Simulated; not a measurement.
Input and command of a plane-wave DFT calculation:

```yaml
crystal:
  lattice:
    - [3.7237592761, 0.0, 0.0]
    - [0.0, 3.7237592761, 0.0]
    - [0.0, 0.0, 3.7237592761]
  atoms:
    - { symbol: Ca, position: [0.5, 0.5, 0.5] }
    - { symbol: V, position: [0.0, 0.0, 0.0], spin: 2.0 }
    - { symbol: O, position: [0.5, 0.0, 0.0] }
    - { symbol: O, position: [0.0, 0.5, 0.0] }
    - { symbol: O, position: [0.0, 0.0, 0.5] }
basis:
  ecutwfc: 420
kpoints:
  mp_grid: { grid: [6, 6, 6] }
hamiltonian:
  xc: pbesol
scf:
  occupations: { method: gaussian, width: 0.1 }
  lower_state_search: "off"
output:
  forces: true
  stress: true
  eigenvalues: true
  populations: true
magnetization:
  spin_polarized: true
```

```bash
dft run input.yaml --threads 1 --pin off --max-ram 2560MiB --backend cpu --events-out ev --progress --plain --runs-dir out
```

Processor: Arm Neoverse V2, 1 thread, on a host shared with other jobs.

**Question.** How long does it run, and how much memory does it take?

**Answer.** About 11 s on 1 thread of Arm Neoverse V2, on a shared host, peak memory 0.33 GiB. It solves 27 bands at 20 k points (the mesh reduced by symmetry) with about 1021 plane waves, in 35 SCF iterations.
